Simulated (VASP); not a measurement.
# InTe (Pm-3m) in VASP: single point with PBEsol

Aim: the single point of InTe with PBEsol.

All numbers are computed with VASP 6.6.1; they aren't measurements. Logs are shortened: lines on timing, memory, paths and dates and some standing lists are left out, and cuts for length are marked.

### 1 Starting point

The structure is cubic, space group Pm-3m (No. 221). Conventional cell: a = 3.610 Å, b = 3.610 Å, c = 3.610 Å, α = 90.00°, β = 90.00°, γ = 90.00°. In (site symmetry m-3m) has 8 Te at 3.13 Å as nearest neighbours. Around Te (site symmetry m-3m) lie 8 In at 3.13 Å.

### 2 Single point, PBEsol

INCAR reads:

```
SYSTEM = InTe
PREC = Accurate ; ENCUT = 520
EDIFF = 1E-6 ; ISMEAR = 0
SIGMA = 0.15 ; LREAL = .False.
LASPH = .True. ; NELM = 100
ALGO = Normal ; ISIF = 2
LWAVE = .False. ; LCHARG = .False.
GGA = PS ; NBANDS = 16
```

KPOINTS reads:

```
regular mesh
0
Gamma
  14 14 14
  0 0 0
```

POSCAR reads:

```
InTe
1.0
    3.6100000000      0.0000000000      0.0000000000
    0.0000000000      3.6100000000      0.0000000000
    0.0000000000      0.0000000000      3.6100000000
In Te
1 1
Direct
    0.0000000000      0.0000000000      0.0000000000
    0.5000000000      0.5000000000      0.5000000000
```

Potentials or basis: VASP PAW PBE potentials, release 64 (In_d, Te).

The run is started by

```sh
$ cat potpaw_PBE.64/In_d/POTCAR potpaw_PBE.64/Te/POTCAR > POTCAR
$ mpirun -np 1 vasp_std > vasp.out
```

OUTCAR:

```text
SYSTEM = InTe
   PREC = Accurate
   ENCUT = 520
   EDIFF = 1E-6
   ISMEAR = 0
   LREAL = .False.
   LASPH = .True.
   NELM = 100
   ISIF = 2
   GGA = PS

 ion  position               nearest neighbor table
   1  0.000  0.000  0.000-   2 3.13   2 3.13   2 3.13   2 3.13   2 3.13   2 3.13   2 3.13   2 3.13

   2  0.500  0.500  0.500-   1 3.13   1 3.13   1 3.13   1 3.13   1 3.13   1 3.13   1 3.13   1 3.13

  LATTYP: Found a simple cubic cell.
 ALAT       =     3.6100000000

  Lattice vectors:

 A1 = (   3.6100000000,   0.0000000000,   0.0000000000)
 A2 = (   0.0000000000,   3.6100000000,   0.0000000000)
 A3 = (   0.0000000000,   0.0000000000,   3.6100000000)

Analysis of symmetry for initial positions (statically):
=====================================================================
 Subroutine PRICEL returns:
 Original cell was already a primitive cell.

 Routine SETGRP: Setting up the symmetry group for a
 simple cubic supercell.

 Subroutine GETGRP returns: Found 48 space group operations
 (whereof 48 operations were pure point group operations)
 out of a pool of 48 trial point group operations.

The static configuration has the point symmetry O_h .

Analysis of symmetry for dynamics (positions and initial velocities):
=====================================================================
 Subroutine PRICEL returns:
 Original cell was already a primitive cell.

 Routine SETGRP: Setting up the symmetry group for a
 simple cubic supercell.

 Subroutine GETGRP returns: Found 48 space group operations
 (whereof 48 operations were pure point group operations)
 out of a pool of 48 trial point group operations.

The dynamic configuration has the point symmetry O_h .

 Subroutine INISYM returns: Found 48 space group operations
 (whereof 48 operations are pure point group operations),
 and found     1 'primitive' translations

----------------------------------------------------------------------------------------

                                     Primitive cell

  volume of cell :      47.0459

  direct lattice vectors                    reciprocal lattice vectors
     3.610000000  0.000000000  0.000000000     0.277008310  0.000000000  0.000000000
     0.000000000  3.610000000  0.000000000     0.000000000  0.277008310  0.000000000
     0.000000000  0.000000000  3.610000000     0.000000000  0.000000000  0.277008310

  length of vectors
     3.610000000  3.610000000  3.610000000     0.277008310  0.277008310  0.277008310

  position of ions in fractional coordinates (direct lattice)
     0.000000000  0.000000000  0.000000000
[... 62 lines left out ...]
   total plane-waves  NPLWV =  21952
   dimension x,y,z NGX =    28 NGY =   28 NGZ =   28
   dimension x,y,z NGXF=    56 NGYF=   56 NGZF=   56
   ions per type =               1   1
   NGX,Y,Z   is equivalent  to a cutoff of  12.89, 12.89, 12.89 a.u.
   NGXF,Y,Z  is equivalent  to a cutoff of  25.79, 25.79, 25.79 a.u.
 SYSTEM =  InTe
   PREC   = accura    normal or accurate (medium, high low for compatibility)
   ISTART =      0    job   : 0-new  1-cont  2-samecut
   ICHARG =      2    charge: 1-file 2-atom 10-const
   ISPIN  =      1    spin polarized calculation?
   LNONCOLLINEAR =      F non collinear calculations
   LSORBIT =      F    spin-orbit coupling
   LASPH  =      T    aspherical Exc in radial PAW
   ENCUT  =  520.0 eV  38.22 Ry    6.18 a.u.   6.71  6.71  6.71*2*pi/ulx,y,z
   NELM   =    100;   NELMIN=  2; NELMDL= -5     # of ELM steps
   EDIFF  = 0.1E-05   stopping-criterion for ELM
[... 8 lines left out ...]
   TEBEG  =    0.0;   TEEND  =   0.0 temperature during run
   PSTRESS=    0.0 pullay stress
   NELECT =      19.0000    total number of electrons
   NUPDOWN=      -1.0000    fix difference up-down
   EMIN   =  10.00;   EMAX   =-10.00  energy-range for DOS
[... 5 lines left out ...]
     AMIX     =   0.40;   BMIX     =  1.00
     AMIX_MAG =   1.60;   BMIX_MAG =  1.00
  volume/ion in A,a.u.               =      23.52       158.74
  Fermi-wavevector in a.u.,A,eV,Ry     =   1.210093  2.286745 19.923359  1.464326
  Thomas-Fermi vector in A             =   2.345651
   LORBIT       =      0    0 simple, 1 ext, 2 COOP (PROOUT), +10 PAW based schemes
   GGA     = PS    functional components
   LHFCALC =     F    Hartree Fock is set to
   AEXX    =    0.0000 exact exchange contribution
   IVDW    =     0    specifies the selected vdW correction
   LEPSILON=     F    determine dielectric tensor
   LRPA    =     F    only Hartree local field effects (RPA)
 non-spin polarized calculation
 Gauss-broadening in eV      SIGMA  =   0.15
  energy-cutoff  :      520.00
  volume of cell :       47.05
 maximum number of plane-waves:      1328
 NGX is ok and might be reduce to    28
   NGX = 13   NGY = 13   NGZ = 13

 number of electron      18.9999984 magnetization

 Free energy of the ion-electron system (eV)
  ---------------------------------------------------
  ext. energy  EPLUGINS =         0.00000000
  ---------------------------------------------------
  free energy    TOTEN  =        -6.50864903 eV

  energy without entropy =       -6.49897067  energy(sigma->0) =       -6.50380985

 E-fermi :   9.4537     XC(G=0): -10.9704

 val. band max:        9.4209290913   @ k =   0.4286   0.3571   0.3571
 cond. band min:       9.4688742960   @ k =   0.4286   0.1429   0.0000
 fundamental gap:      0.0479452047
 Fermi energy:         9.4536749634

 k-point     1 :       0.0000    0.0000    0.0000
  band No.  band energies     occupation
      1      -5.1773      2.00000
      2      -5.1773      2.00000
      3      -4.9932      2.00000
      4      -4.9932      2.00000
      5      -4.9932      2.00000
      6      -4.2164      2.00000
[... 433 lines left out ...]
      3      -5.0516      2.00000
      4      -5.0171      2.00000
      5      -5.0143      2.00000
      6      -2.6025      2.00000
[... 8 lines left out ...]
     15      19.2803      0.00000
     16      19.6154      0.00000

 [... further k-points ...]
[... 5 lines left out ...]
  --------------------------------------------------------------------------------------
  -------------------------------------------------------------------------------------
  Total        2.8388741      2.8388741      2.8388741      0.0000000     -0.0000000      0.0000000
  in kB       96.6796600     96.6796600     96.6796600      0.0000000     -0.0000000      0.0000000
  external PRESSURE =      96.6796600 kB  Pullay stress =       0.0000000 kB

 VOLUME and BASIS-vectors are now :
 -----------------------------------------------------------------------------
  energy-cutoff  :      520.00
  volume of cell :       47.05
      direct lattice vectors                 reciprocal lattice vectors
     3.610000000  0.000000000  0.000000000     0.277008310  0.000000000  0.000000000
     0.000000000  3.610000000  0.000000000     0.000000000  0.277008310  0.000000000
     0.000000000  0.000000000  3.610000000     0.000000000  0.000000000  0.277008310

 POSITION                                       TOTAL-FORCE (eV/Angst)
 -----------------------------------------------------------------------------------
      0.00000      0.00000      0.00000         0.000000      0.000000      0.000000
      1.80500      1.80500      1.80500         0.000000      0.000000      0.000000
 -----------------------------------------------------------------------------------
    total drift:                               -0.000000      0.000000     -0.000000

  FREE ENERGIE OF THE ION-ELECTRON SYSTEM (eV)
  ---------------------------------------------------
  free  energy   TOTEN  =        -6.5086490331 eV

  energy  without entropy=       -6.4989706661  energy(sigma->0) =       -6.50380985
```

OSZICAR:

```text
N       E                     dE             d eps       ncg     rms          rms(c)
DAV:   1     0.115616782651E+03    0.11562E+03   -0.85023E+03  3864   0.130E+03
DAV:   2     0.329761523303E+00   -0.11529E+03   -0.11170E+03  4256   0.308E+02
DAV:   3    -0.640835017314E+01   -0.67381E+01   -0.66417E+01  4936   0.718E+01
DAV:   4    -0.657736722222E+01   -0.16902E+00   -0.16894E+00  5016   0.115E+01
DAV:   5    -0.658436372918E+01   -0.69965E-02   -0.69964E-02  5672   0.207E+00    0.742E+00
DAV:   6    -0.651748464035E+01    0.66879E-01   -0.11049E-01  5128   0.715E+00    0.447E+00
DAV:   7    -0.650987741442E+01    0.76072E-02   -0.34245E-02  5640   0.288E+00    0.838E-01
DAV:   8    -0.650861881171E+01    0.12586E-02   -0.54506E-03  5592   0.121E+00    0.193E-01
DAV:   9    -0.650864847039E+01   -0.29659E-04   -0.31001E-04  5248   0.152E-01    0.643E-02
DAV:  10    -0.650864903312E+01   -0.56272E-06   -0.90430E-06  5216   0.248E-02
   1 F= -.65086490E+01 E0= -.65038098E+01  d E =-.967837E-02
```

stdout:

```text
POSCAR found type information on POSCAR InTe
 POSCAR found :  2 types and       2 ions
 scaLAPACK will be used
 -----------------------------------------------------------------------------
|                                                                             |
|                                                                             |
|     You enforced a specific xc type in the INCAR file but a different       |
|     I HOPE YOU KNOW WHAT YOU ARE DOING!                                     |
|                                                                             |
 -----------------------------------------------------------------------------

 LDA part: xc-table for (Slater+PW92), standard interpolation
 POSCAR, INCAR and KPOINTS ok, starting setup
 FFT: planning ... GRIDC
 FFT: planning ... GRID_SOFT
 FFT: planning ... GRID
 WAVECAR not read
 entering main loop
```

Run time: 22 s. Hardware: 1 thread of Intel Xeon 6975P-C (Granite Rapids), shared host; peak memory 0.23 GiB.

Results:

| Item | Value |
| --- | --- |
| Free energy | -6.5086 eV |
| Pressure | 9.7 GPa |
| Band gap on the k mesh | none (metal or under the smearing width) |

Levels at points of the mesh, in eV from the Fermi level:
| k point | band 7 | band 8 | band 9 | band 10 | band 11 | band 12 |
| --- | --- | --- | --- | --- | --- | --- |
| (0.00, 0.00, 0.00) | -2.55 | -1.77 | -1.77 | -1.77 | 3.76 | 3.76 |
| (0.50, 0.00, 0.00) | -8.21 | 0.05 | 0.05 | 1.86 | 2.44 | 3.91 |
| (0.50, 0.50, 0.00) | -5.74 | -5.74 | -4.53 | 0.62 | 5.61 | 5.61 |
| (0.50, 0.50, 0.50) | -3.40 | -3.40 | -3.40 | -2.15 | -0.92 | -0.92 |

Caveat: the PAW data sets were made with another functional, which shifts forces and pressure a little. Spin-orbit coupling is left out, which matters for the levels of Te.
